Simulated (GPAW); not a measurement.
Set up this calculation in GPAW 26.7.0, as an ASE script.

```
Task                      : band structure
Functional                : OLYP
Potentials or basis       : PAW data sets generated in the run's folder for this functional
Cutoff                    : 600 eV
Basis                     : pw
k mesh                    : 5 × 5 × 2
Occupations               : fermi-dirac, width 0.05 eV
Spin                      : spin-orbit coupling, no magnetisation
Eigensolver               : davidson
Maxiter                   : 150
Band path                 : GXMGZRAZ,XR,MA
Band points               : 80
spin axis theta (degrees) : 54.7
spin axis phi (degrees)   : 45
Soc after scf             : second variation
```

Crystal: ZrSiTe.

```
Te Zr Si
1.0
     3.69000    0.00000    0.00000
     0.00000    3.69000    0.00000
     0.00000    0.00000    9.56000
Te Zr Si
2 2 2
Direct
  0.50000 0.00000 0.36000
  0.00000 0.50000 0.64000
  0.50000 0.00000 0.77000
  0.00000 0.50000 0.23000
  0.50000 0.50000 0.00000
  0.00000 0.00000 0.00000
```

The input as run:

run.py

```python
import numpy as np
from ase import Atoms
from ase.dft.bandgap import bandgap
from ase.io import write
from ase.units import GPa
from gpaw import GPAW, PW, setup_paths
from gpaw.spinorbit import soc_eigenstates

setup_paths.insert(0, '.')

atoms = Atoms(['Te', 'Te', 'Zr', 'Zr', 'Si', 'Si'],
              cell=[[3.69, 0.0, 0.0],
                    [0.0, 3.69, 0.0],
                    [0.0, 0.0, 9.56]],
              scaled_positions=[[0.5, 0.0, 0.36],
                                [0.0, 0.5, 0.64],
                                [0.5, 0.0, 0.77],
                                [0.0, 0.5, 0.23],
                                [0.5, 0.5, 0.0],
                                [0.0, 0.0, 0.0]],
              pbc=True)

calc = GPAW(mode=PW(600),
            xc='GGA_X_OPTX+GGA_C_LYP',
            kpts={'size': (5, 5, 2), 'gamma': True},
            occupations={'name': 'fermi-dirac', 'width': 0.05},
            nbands=41,
            convergence={'density': 1e-05, 'energy': 1e-05},
            eigensolver='davidson',
            maxiter=150,
            txt='gpaw.txt')
atoms.calc = calc
energy = atoms.get_potential_energy()
forces = atoms.get_forces()
stress = atoms.get_stress()
calc.write('gs.gpw')
write('result.traj', atoms)
print(f'Energy: {energy:.6f} eV')
print('Forces (eV/A):')
print(forces.round(4))
print('Stress (GPa):', (stress / GPa).round(3))
print('Fermi level:', round(calc.get_fermi_level(), 4), 'eV')
print(f'Gap: {bandgap(calc)[0]:.4f} eV, direct: {bandgap(calc, direct=True)[0]:.4f} eV')

path = atoms.cell.bandpath('GXMGZRAZ,XR,MA', npoints=80, eps=1e-4)
bs_calc = calc.fixed_density(kpts=path, symmetry='off', nbands=66,
                             convergence={'bands': 'CBM+6.0', 'eigenstates': 1e-6}, txt='bands.txt')
bs = bs_calc.band_structure()
bs.write('bs.json')
print(f'Gap on the path: {bandgap(bs_calc)[0]:.4f} eV')

soc = soc_eigenstates(bs_calc, theta=54.7, phi=45)
np.savetxt('soc_bands.dat', soc.eigenvalues(), fmt='%.4f')
mesh = soc_eigenstates('gs.gpw', theta=54.7, phi=45)
np.savetxt('soc_mesh.dat', mesh.eigenvalues(), fmt='%.4f')
print('Fermi level with spin-orbit coupling:', round(mesh.fermi_level, 4), 'eV')
```

Potentials or basis: PAW data sets generated in the run's folder for this functional, pw.

The run is started by

```bash
$ gpaw-setup -f GGA_X_OPTX+GGA_C_LYP Si Te Zr
$ OMP_NUM_THREADS=1 python run.py
```

It gave:

```yaml
Pressure: -0.3 GPa
Largest_force: 1.200 eV/Å
Band_gap_along_the_path: none (metal or under the smearing width)
```

Caveat: spin-orbit coupling was added after a scalar SCF, so levels and gaps hold it while energy, forces, pressure and moments don't; this program's spin-orbit splittings come out too wide for heavy elements.

It took 3.9 min on 1 thread of AMD EPYC 7B13 (Zen 3) (shared host), peak memory 0.8 GiB.
